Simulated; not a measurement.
# Band structure of ThN

```
CELL_PARAMETERS angstrom
0.00000 2.57500 2.57500
2.57500 0.00000 2.57500
2.57500 2.57500 0.00000
ATOMIC_POSITIONS crystal
Th 0.50000 0.50000 0.50000
N 0.00000 0.00000 0.00000
```

Atoms are numbered in the order listed.

The cell is COD entry 1538279, as deposited and not checked against the literature; nothing was relaxed.

All numbers below come from DFT, PBE, all-electron LAPW, Dirac equation with spin-orbit coupling.

Settings: a Γ-centred 10×10×10 k mesh, Fermi–Dirac smearing of 0.02 eV, basis error target 0.5 meV/atom, no spin polarisation.

Points in fractions of the reciprocal vectors of this cell: Γ (0, 0, 0), X (0.5, 0, 0.5), U (0.625, 0.25, 0.625), K (0.375, 0.375, 0.75), L (0.5, 0.5, 0.5), W (0.5, 0.25, 0.75). The path joins them by straight lines in the order Γ–X–U–K–Γ–L–W–X; legs that retrace an earlier one aren't tabulated. Energies are in eV from the Fermi level.

List the levels at L between -20 and 3 eV.

-17.13 (×2), -14.41 (×2), -11.21 (×2), -5.71 (×2), -4.35 (×2), -4.28 (×2), 1.69 (×2), 2.21 (×2), 2.22 (×2).

List the levels at U between -20 and 3 eV.

-16.69 (×2), -15.60 (×2), -12.96 (×2), -3.74 (×2), -3.00 (×2), -1.56 (×2), -0.58 (×2), 2.03 (×2), 2.26 (×2), 2.96 (×2).

List the levels at W between -20 and 3 eV.

-16.41 (×2), -16.14 (×2), -12.72 (×2), -4.25 (×2), -2.50 (×2), -1.43 (×2), 0.50 (×2), 0.51 (×2), 2.62 (×2).

What is the band gap?

none: bands cross the Fermi level, a metal.

Timing: the run behind this (2 atoms in its input) took 86 s of wall time on one thread (processor not recorded). The program was a development build.
